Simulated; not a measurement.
Single points with r2SCAN, PAW, spin-restricted, at the geometries given.

**Question.** Rank them by band gap on the k mesh, smallest first (a metal counts as zero).
A.
Rb2HgO2 (500 eV, 6×6×6 mesh on the cell that ran, as a rule the primitive one, gaussian 0.0695 eV)
```
O Hg Rb
1.0
     0.00000    4.34204    0.00000
     4.34204    0.00000    0.00000
     2.17102    2.17102   -7.24172
O Hg Rb
2 1 2
Direct
  0.13600 0.13600 0.72800
  0.86400 0.86400 0.27200
  0.00000 0.00000 0.00000
  0.34300 0.34300 0.31400
  0.65700 0.65700 0.68600
```
B.
KCl (500 eV, 5×5×5 mesh on the cell that ran, as a rule the primitive one, fermi-dirac 0.1 eV)
```
CELL_PARAMETERS angstrom
-0.00556 3.11652 3.15498
3.11013 0.02758 3.12184
3.10287 3.07613 0.03483
ATOMIC_POSITIONS crystal
K 0.93385 0.04227 0.00876
Cl 0.50469 0.46618 0.48592
```
C.
PaBr3O (500 eV, 7×7×3 mesh on the cell that ran, as a rule the primitive one, fermi-dirac 0.1 eV)
Space group C2/m (No. 12). a = 16.876 Å, b = 3.863 Å, c = 9.315 Å, α = 90.00°, β = 113.67°, γ = 90.00°
```tsv
atom	site	symmetry	x	y	z
O	4i	m	0.2310	0.5000	0.4210
Pa	4i	m	0.1960	0.0000	0.3151
Br	4i	m	0.3300	0.0000	0.2495
Br	4i	m	0.1169	0.5000	0.0659
Br	4i	m	0.0479	0.0000	0.3503
```

**Answer.** C (2.13 eV), A (2.40 eV), B (6.26 eV).

Origins: Rb2HgO2, a known structure type with other elements, at an estimated volume; PaBr3O, a database entry at a rescaled volume; KCl, a known structure type with other elements, at an estimated volume. Caveats for one or more cells: no spin-orbit coupling, which can shift this gap by tenths of an eV; an odd or shifted mesh can miss the band edges, so this level's true gap may be smaller.

Time and hardware: 3 timed runs behind this (inputs of 2 to 10 atoms) took 35 s to 5.6 min of wall time each, on one thread (processor not recorded). The program was a development build.
